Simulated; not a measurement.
# MgBr2: a single-point run

Aim: a sound single-point run of MgBr2. The structure is shown as the input types it.

The COD entry's cell or inner coordinates are ideal or old and differ from later refinements, so a difference from it is no clean test against experiment.

Computed with an electronic-structure code (density functional or hybrid calculation with the settings of its input, plane waves (as first typed), unless a step's input says otherwise).

3 further runs of the same task are left out: 3 that didn't finish.

**Experimental background.**

All values here come from reference works and suit coarse checks rather than fine tests. The solid has a standard molar entropy of 117.2 J/(mol K) [5]. It melts at 984 K with an enthalpy of fusion of 39.3 kJ/mol [4].

The standard enthalpy of formation from the elements is given as −518.6 ± 4.2 kJ/mol [6]; other compilations give about −524 kJ/mol. An older value for the CdI₂-type solid is −123.7 kcal/mol [7], within about 1 kJ/mol of the first. The standard state of bromine is the liquid, so a calculation that starts from free Br₂ molecules gives a more negative result, by roughly 30 kJ/mol.

The lattice energy, taken to gaseous ions and not to neutral atoms, is 2451 kJ/mol from a Born–Fajans–Haber cycle [1].

Two other thermochemical cycles give 571 kcal/mol [2] and, at 0 K, 572 kcal/mol [3], about 60 kJ/mol lower. The first of these is an old value, and newer data give a somewhat higher one; the second, being nearly equal, is open to the same doubt.

The density of 3.72 g/cm³ [8] is also doubtful as a measure of cell volume, since the accepted lattice parameters imply about 3.9 g/cm³.

Sources

[1] a printed reference work, on lattice energies and chemical hardness of ionic crystals
[2] a printed reference work, on lattice energies of ionic metal halides
[3] a printed reference work, on lattice energies and ionic character of metal halides
[4] a printed reference work, on enthalpies of fusion of inorganic substances
[5] a printed reference work, on thermodynamic and physical properties of inorganic compounds
[6] a printed reference work, on thermodynamic data and electrode potentials of magnesium compounds
[7] a printed reference work, on structure and formation heats of inorganic solids
[8] a printed reference work, on physical properties of inorganic compounds

This is context; the session makes no direct comparison.

## 1. The starting structure

It takes space group P-3m1 (No. 164, trigonal). The conventional cell has a = 3.827 Å, b = 3.827 Å, c = 6.270 Å, α = 90.00°, β = 90.00°, γ = 120.00°. Around Mg (site symmetry -3m) lie 6 Br at 2.67 Å. Br (site symmetry 3m) has 3 Mg at 2.67 Å as nearest neighbours.

Coordinates:

```xyz
3
Lattice="3.8272 0.0000 0.0000 -1.9136 3.3145 0.0000 0.0000 0.0000 6.2705" Properties=species:S:1:pos:R:3 pbc="T T T"
Mg    0.0000    0.0000    0.0000
Br    0.0000    2.2097    1.4999
Br    1.9136    1.1048    4.7706
```

## 2. Input and run

input.yaml

```yaml
crystal:
  lattice:
    - [3.8272282028, 0.0, 0.0]
    - [-1.9136141014, 3.3144768497, 0.0]
    - [0.0, 0.0, 6.2704687886]
  atoms:
    - { symbol: Mg, position: [0.0, 0.0, 0.0] }
    - { symbol: Br, position: [0.3333333333, 0.6666666667, 0.2391986164] }
    - { symbol: Br, position: [0.6666666667, 0.3333333333, 0.7608013836] }
kpoints:
  mp_grid: { grid: [6, 6, 4] }
hamiltonian:
  xc: pbesol
scf:
  occupations: { method: fixed }
  n_extra_bands: 4
  mixing: { beta: 1.9 }
  max_iter: 95
output:
  forces: true
  stress: true
  eigenvalues: true
```

The run is started by

```bash
$ dft run input.yaml --threads 4 --pin off --max-ram 3686MiB --backend cpu --events-out ev --progress --plain --runs-dir out
```

**Question.** How will this run end, and is anything wrong with its input?

The program refused the input before any cycle. It says: «invalid value for `scf.mixing.beta`: must be finite and in (0, 1]; got 1.9»

In the input, scf.mixing.beta is 1.9. The program checks this value's range before starting, and it fails the check.

What to do: delete scf.mixing.beta (the default then holds).
